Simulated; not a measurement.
# SrF2: a relaxation

Wanted: a converged relaxation for SrF2, and a check of what comes out. The structure is shown as the input types it.

Method: DFT, LDA, PAW with the program's default frozen-core files, scalar-relativistic.

## 1. Starting point

Symmetry: Fm-3m, No. 225, cubic system. The conventional cell has a = 5.681 Å, b = 5.681 Å, c = 5.681 Å, α = 90.00°, β = 90.00°, γ = 90.00°. Sr (site symmetry m-3m) is surrounded by 8 F at 2.46 Å. Around F (site symmetry -43m) lie 4 Sr at 2.46 Å.

Coordinates:

```cif
data_structure
_symmetry_space_group_name_H-M 'Fm-3m'
_symmetry_Int_Tables_number 225
_cell_length_a 5.6812
_cell_length_b 5.6812
_cell_length_c 5.6812
_cell_angle_alpha 90.000
_cell_angle_beta 90.000
_cell_angle_gamma 90.000
_cell_volume 183.37
loop_
_atom_site_label
_atom_site_type_symbol
_atom_site_symmetry_multiplicity
_atom_site_Wyckoff_symbol
_atom_site_fract_x
_atom_site_fract_y
_atom_site_fract_z
_atom_site_occupancy
Sr1 Sr 4 a 0.00000 0.00000 0.00000 1
F1 F 8 c 0.25000 0.75000 0.75000 1
```

## 2. The calculation

input.yaml reads:

```yaml
crystal:
  lattice:
    - [0.0, 2.840603798, 2.840603798]
    - [2.840603798, 0.0, 2.840603798]
    - [2.840603798, 2.840603798, 0.0]
  atoms:
    - { symbol: Sr, position: [0.0, 0.0, 0.0] }
    - { symbol: F, position: [0.25, 0.25, 0.25] }
    - { symbol: F, position: [0.75, 0.75, 0.75] }
kpoints:
  mp_grid: { grid: [7, 7, 7] }
scf:
  occupations: { method: fermi_dirac, width: 0.02 }
  convergence: { dr2_threshold: 0.0 }
  max_iter: 50
hamiltonian:
  xc: lda
  pseudopotentials: { kind: paw }
output:
  forces: true
  stress: true
  efg: { contact_densities: true }
relax:
  f_tol: 0.005
  max_steps: 80
  cell: {}
```

Started as:

```bash
$ dft run input.yaml --threads 2 --pin off --max-ram 8192MiB --backend cpu --events-out ev --progress --plain --runs-dir out
```

Log:

```text
Error: invalid value for `scf.convergence.dr2_threshold`: must be finite and > 0; got 0 eV
```

Wall time 0.03 s (2 threads of Arm Neoverse V1, shared host); peak memory 0.031 GiB.

## 3. Diagnosis

The run ended at the input check. The line that matters: «invalid value for `scf.convergence.dr2_threshold`: must be finite and > 0; got 0 eV»

In the input, scf.convergence.dr2_threshold is 0.0. A value lies outside the range that the key allows.

What to do: delete scf.convergence.dr2_threshold (the default then holds).

## 4. The mended run

Other changes include scf.max_iter.

Edit input.yaml of step 2 so:

```diff
@@ -13,4 +13,2 @@
   occupations: { method: fermi_dirac, width: 0.02 }
-  convergence: { dr2_threshold: 0.0 }
-  max_iter: 50
 hamiltonian:
```

Started as:

```bash
$ dft run input.yaml --threads 2 --pin off --max-ram 8192MiB --backend cpu --events-out ev --progress --plain --runs-dir out
```

The main lines of its log:

```text
[...]
Basis set: ecut = 420 eV, 893 PW (Γ)
[...]
k-points: 20 of 343
[...]
SCF iter   1: F=—  HF=-5038.340051 eV  |F-HF|=—  |Δ(HF+E_count)|=         —  Δρ=1.89e-2  dr2=1.18e-1  ethr=1.77e-3  ⟨swp⟩=9.4  Hψ=2142  notcnv=0
preconditioner: auto → none  [insulator: Δε(μ)=6.643 eV  Ē_g=17.325 eV  σ=0.020 eV  W_gap=1.00  n_scr=14 (ndim 8)  ℏωp=25.7 eV  f_vac=0.121  D(μ)=0.00/eV (n_scr^D=0)  ε∞_Penn≈3.2]
SCF iter   2: F=—  HF=-5038.318072 eV  |F-HF|=—  |Δ(HF+E_count)|=   2.20e-2  Δρ=1.15e-2  dr2=3.12e-2  ethr=4.90e-4  ⟨swp⟩=2.2  Hψ=796  notcnv=0
[...]
relax step   1: F+E_penalty+E_count = -5038.30829660 eV  Δ(F+E_penalty+E_count) = +0.000e0 eV  max|allowed force component| = 6.168e-18 eV/Å  Δτ_max = 0.0000 Å  P = -0.795 GPa  Ω = 45.842 Å³  (6 SCF iters, dr2 threshold 1.00e-7 eV, accepted)
[...]
relax step   2: F+E_penalty+E_count = -5038.31167906 eV  Δ(F+E_penalty+E_count) = -3.382e-3 eV  max|allowed force component| = 2.120e-17 eV/Å  Δτ_max = 0.0000 Å  P = +0.312 GPa  Ω = 45.295 Å³  energy of the carried Pulay correction = +2.541e-3 eV  (5 SCF iters
[...]
relax step   3: F+E_penalty+E_count = -5038.31111252 eV  Δ(F+E_penalty+E_count) = +5.665e-4 eV  max|allowed force component| = 3.045e-17 eV/Å  Δτ_max = 0.0000 Å  P = -0.003 GPa  Ω = 45.448 Å³  energy of the carried Pulay correction = +1.828e-3 eV  (4 SCF iters
[...]
relax step   4: F+E_penalty+E_count = -5038.30943033 eV  Δ(F+E_penalty+E_count) = +1.682e-3 eV  max|allowed force component| = 2.274e-17 eV/Å  Δτ_max = 0.0000 Å  P = -0.077 GPa  Ω = 45.448 Å³  stress off target by 7.74e-2 GPa  SCF on the basis re-selected at t
[...]
relax step   5: F+E_penalty+E_count = -5038.30961375 eV  Δ(F+E_penalty+E_count) = -1.834e-4 eV  max|allowed force component| = 2.236e-17 eV/Å  Δτ_max = 0.0000 Å  P = -0.003 GPa  Ω = 45.411 Å³  energy of the carried Pulay correction = +1.740e-4 eV  (4 SCF iters
[...]
SCF iter   4: F=—  HF=-5038.309614 eV  |F-HF|=—  |Δ(HF+E_count)|=  5.28e-11  Δρ=3.47e-7  dr2=3.04e-11  ethr=1.03e-12  ⟨swp⟩=2.8  Hψ=555  notcnv=0
SCF iter   5: F=-5038.309614 eV  HF=-5038.309614 eV  |F-HF|=0.00e0  |Δ(HF+E_count)|=  1.09e-11  Δρ=1.31e-7  dr2=5.91e-12  ethr=1.00e-12  ⟨swp⟩=5.8  Hψ=1346  notcnv=0
[...]
relax step   6: F+E_penalty+E_count = -5038.30961375 eV  Δ(F+E_penalty+E_count) = -3.438e-10 eV  max|allowed force component| = 2.082e-17 eV/Å  Δτ_max = 0.0000 Å  P = -0.006 GPa  Ω = 45.411 Å³  stress off target by 6.19e-3 GPa  SCF on the basis re-selected at 
[...]
SCF converged after 5 iterations
Free energy (F): -5038.309614 eV
[...]
E sigma→0 (E₀):  -5038.309614 eV
Fermi energy:    6.832575 eV
[...]
  P = ⅓ Tr σ = -0.0062 GPa (-0.062 kbar)
--- Relaxed structure (4 steps of the walk, 4 accepted, 2 SCFs on fresh bases) ---
[...]
```

It took 3.6 s on 2 threads of Arm Neoverse V1, shared host; peak memory 0.31 GiB.

## 5. Summary of results

```
                           quantity               value
                          first try             refused
                              cause  value out of range
                         second try           converged
energy (zero set by the potentials)       -5038.3096 eV
                           pressure           -0.01 GPa
                    gap on the mesh             6.99 eV
                      largest force          0.000 eV/Å
```

What this shows: The second try converges.
